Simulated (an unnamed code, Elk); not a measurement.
# Density of states of PbS

```yaml
crystal:
  lattice:
    - [0.00000, 2.96500, 2.96500]
    - [2.96500, 0.00000, 2.96500]
    - [2.96500, 2.96500, 0.00000]
  atoms:
    - { symbol: Pb, position: [0.00000, 0.00000, 0.00000] }
    - { symbol: S, position: [0.50000, 0.50000, 0.50000] }
```

The cell is COD entry 9000001, as deposited and not checked against the literature; nothing was relaxed.

No spin–orbit coupling, which matters for the heavy atoms here.

Computed with Elk 11.2.3 with local patches, DFT, PBE, all-electron APW+lo, Dirac cores, scalar-relativistic bands.

Numerical set-up: a Γ-centred 8×8×8 k mesh, Fermi–Dirac smearing of 0.0272 eV, R·Kmax = 8 on the mean sphere radius, lmax = 10, no spin polarisation; local orbitals for empty d or f shells were added to the species files; the unnamed code's LAPW agrees with Elk's plain run of this crystal within 0.15 eV in the gap (where the two part, Elk's levels and gaps are left out).

States per eV and cell, averaged over 0.6 eV, from -9.0 to 5.8 eV, with energies (bin centres) from the valence-band top; empty bins are left out. The partial columns, the largest 5 alone, are parts inside the muffin-tin spheres by angular momentum, or the part between the spheres (interstitial), summed over atoms of an element.

| E (eV) | total | interstitial | S p | Pb p | Pb s | S s |
| --- | --- | --- | --- | --- | --- | --- |
| -8.8 | 0.26 | 0.07 | 0.02 | 0.00 | 0.16 | 0.01 |
| -8.2 | 1.69 | 0.43 | 0.12 | 0.01 | 1.05 | 0.07 |
| -7.7 | 1.15 | 0.26 | 0.07 | 0.00 | 0.70 | 0.10 |
| -7.1 | 0.28 | 0.06 | 0.02 | 0.00 | 0.16 | 0.05 |
| -6.5 | 0.07 | 0.01 | 0.00 | 0.00 | 0.04 | 0.02 |
| -5.3 | 0.01 | 0.01 | 0.00 | 0.00 | 0.00 | 0.00 |
| -4.8 | 0.35 | 0.17 | 0.12 | 0.06 | 0.01 | 0.00 |
| -4.2 | 0.82 | 0.37 | 0.29 | 0.13 | 0.01 | 0.00 |
| -3.6 | 1.41 | 0.60 | 0.57 | 0.19 | 0.02 | 0.01 |
| -3.0 | 1.92 | 0.76 | 0.87 | 0.22 | 0.02 | 0.01 |
| -2.5 | 2.20 | 0.79 | 1.11 | 0.19 | 0.04 | 0.01 |
| -1.9 | 1.42 | 0.48 | 0.73 | 0.09 | 0.08 | 0.01 |
| -1.3 | 1.51 | 0.45 | 0.72 | 0.09 | 0.19 | 0.01 |
| -0.7 | 0.72 | 0.21 | 0.33 | 0.04 | 0.12 | 0.01 |
| -0.1 | 0.02 | 0.01 | 0.01 | 0.00 | 0.00 | 0.00 |
| 0.4 | 0.01 | 0.00 | 0.00 | 0.00 | 0.00 | 0.00 |
| 1.0 | 0.24 | 0.11 | 0.02 | 0.07 | 0.00 | 0.02 |
| 1.6 | 0.89 | 0.39 | 0.09 | 0.31 | 0.01 | 0.06 |
| 2.2 | 1.24 | 0.52 | 0.12 | 0.48 | 0.01 | 0.06 |
| 2.8 | 1.44 | 0.56 | 0.17 | 0.59 | 0.01 | 0.03 |
| 3.3 | 1.66 | 0.65 | 0.25 | 0.61 | 0.02 | 0.01 |
| 3.9 | 2.20 | 0.92 | 0.43 | 0.65 | 0.02 | 0.01 |
| 4.5 | 2.06 | 0.80 | 0.53 | 0.58 | 0.01 | 0.00 |
| 5.1 | 0.63 | 0.21 | 0.20 | 0.19 | 0.00 | 0.00 |
| 5.6 | 0.39 | 0.17 | 0.06 | 0.11 | 0.00 | 0.00 |

(1) Which of the resolved shells contributes most in the top eV of the valence band?

Answers

(1) S p, with 46 % of all states there; Pb s follows with 16 %.

Wall time with 2 atoms in the input: unnamed code, 18 s on one thread (processor not recorded). Time covers all that its run computed. Some hosts were shared, and the unnamed code was a development build.
